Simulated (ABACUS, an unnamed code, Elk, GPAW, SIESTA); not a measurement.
CaO: energy against volume and a worked fit

It takes space group Fm-3m (No. 225, cubic). Conventional cell: a = 4.807 Å, b = 4.807 Å, c = 4.807 Å, α = 90.00°, β = 90.00°, γ = 90.00°. Ca (site symmetry m-3m) has 6 O at 2.40 Å as nearest neighbours. O (site symmetry m-3m) has 6 Ca at 2.40 Å as nearest neighbours.

The cell is a database's computed one, not the measured one.

The cell was scaled at fixed shape and fractions and run with SIESTA, files PseudoDojo sr-pbe-0.4.1-standard, DZP (energy shift 0.003 Ry; two zetas on semicore shells; d shell added on Ca); PBE, k mesh 10 × 10 × 10 on the cell of 2 atoms, fermi-dirac occupations of 0.05 eV, no spin polarisation, no spin-orbit coupling. Energies are those that the program minimises, any entropy of the smearing included.

```csv
V (Å³/atom),energy over the lowest row (meV/atom)
13.0524,33.65
13.3301,18.27
13.6078,7.71
13.8855,?
14.1632,0.00
14.4410,1.81
14.7187,6.89
```

**Question.** Fit the third-order Birch-Murnaghan form, give V0, B0 and B′, and predict the energy left open.

**Answer.** With y = (V0/V)^(2/3), E = E0 + (9 V0 B0/16) [(y - 1)³ B′ + (y - 1)² (6 - 4y)]. Least squares through the rows shown give V0 = 14.1603 Å³/atom, E0 = -0.01 meV, B0 = 107.7 GPa (1 eV/Å³ = 160.218 GPa) and B′ = 4.33, with a largest miss of 0.07 meV, so B0 and B′ are loose. At V = 13.8855 the form with these constants gives 1.85 meV; the run gave 1.79 meV an atom. Other set-ups at this level, from all their volumes (Å³/atom, GPa): ABACUS, PseudoDojo NC SR 0.4.1 PBE standard, plane waves: V0 14.056, B0 105.5; the unnamed code, unnamed-code PAW (earlier soft set): V0 14.092, B0 105.3; Elk, all-electron APW+lo, large basis: V0 14.090, B0 105.2; GPAW, GPAW PAW data sets (gpaw-data 1.2.1): V0 14.174, B0 104.5. Measured volume: 13.91 Å³/atom (a printed reference work), so the fit lies +1.8 % from it. The runs are for a static lattice.

Wall-clock times with 2 atoms in the input: PBE equation of state in the unnamed code, 6.2 s on one thread. The hosts were shared, so the times are rough. The unnamed code was a development build.
